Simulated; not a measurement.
Runs of the program on LaNiC2. Symmetry: Amm2, No. 38, orthorhombic system. Conventional cell: a = 3.997 Å, b = 4.539 Å, c = 6.119 Å, α = 90.00°, β = 90.00°, γ = 90.00°. La (site symmetry mm2) has 8 C at 2.80 to 2.83 Å and 6 Ni at 3.10 to 3.11 Å as nearest neighbours. Ni (site symmetry mm2) is surrounded by 4 C at 1.97 to 2.02 Å. C (site symmetry m) has 1 C at 1.36 Å as nearest neighbours. The cell is a database's computed one.

```csv
task,level,U,cell,k mesh,cutoff (eV),points for each segment of the path,hubbard projectors,double counting,atoms under strain,gap on the mesh (eV),pressure (GPa),moment (μB),largest force (eV/Å)
relaxation of cell and atoms,PBEsol,-,relaxed,7 × 7 × 7,420,-,-,-,-,-,0.0,0.00,0.01
band structure,r2SCAN,-,as given,7 × 7 × 7,500,14,-,-,-,none,0.1,0.00,(b)
band structure,r2SCAN+U,"La f U = 6 eV, Ni d U = 5.3 eV",as given,7 × 7 × 7,500,14,ortho-atomic (the default),fll (the default),-,none,3.1,0.00,0.56
band structure,PBEsol+U,"La f U = 8 eV, Ni d U = 1 eV",as given,7 × 7 × 7,420,14,ortho-atomic (the default),fll (the default),-,none,(a),0.00,0.08
elastic constants,LDA,-,as given,6 × 6 × 6,420,-,-,-,relaxed,none,-7.3,0.00,-
```

Alike in all rows: potentials or basis built-in PAW; spin collinear, ferromagnetic start; smearing fermi-dirac 0.05 eV.

Task: Estimate the missing entries.

Result: (a) -1.2; (b) 0.12.

Caveats: the PAW data sets come from PBE, with cores solved anew for the run's functional, which leaves a small shift of forces and pressure; the starting moments weren't kept (some runs); the magnetic or orbital state may not be the lowest (some runs); spin-orbit coupling is left out, which moves the levels of the heavy elements (some runs); the U is typed as a test and isn't derived for this compound (some runs); the plane-wave basis is chosen anew once the cell has moved, so the energies of steps on either side of that aren't comparable (some runs); the cell is more than 3 GPa from zero pressure, which shifts response properties (some runs).

A k mesh can miss the band edges, and the runs leave out spin-orbit coupling on La.

A gap of «none» marks a metal or a gap under the smearing width.

Runs at the PBE level aren't shown here.

Wall time of the runs with 4 atoms in the input: PBEsol+U band structure, 39 s; r2SCAN band structure, 78 s; PBEsol cell relaxation, 1.8 min; r2SCAN+U band structure, 2.8 min; LDA elastic-constant run, 4.6 min. They ran on 2 threads of Arm Neoverse V2. Launch command: `dft run input.yaml --threads 2 --pin off --max-ram 5120MiB --backend cpu --events-out ev --progress --plain --runs-dir out`. This isn't a like-for-like benchmark. The hosts were shared, and the program was a development build.
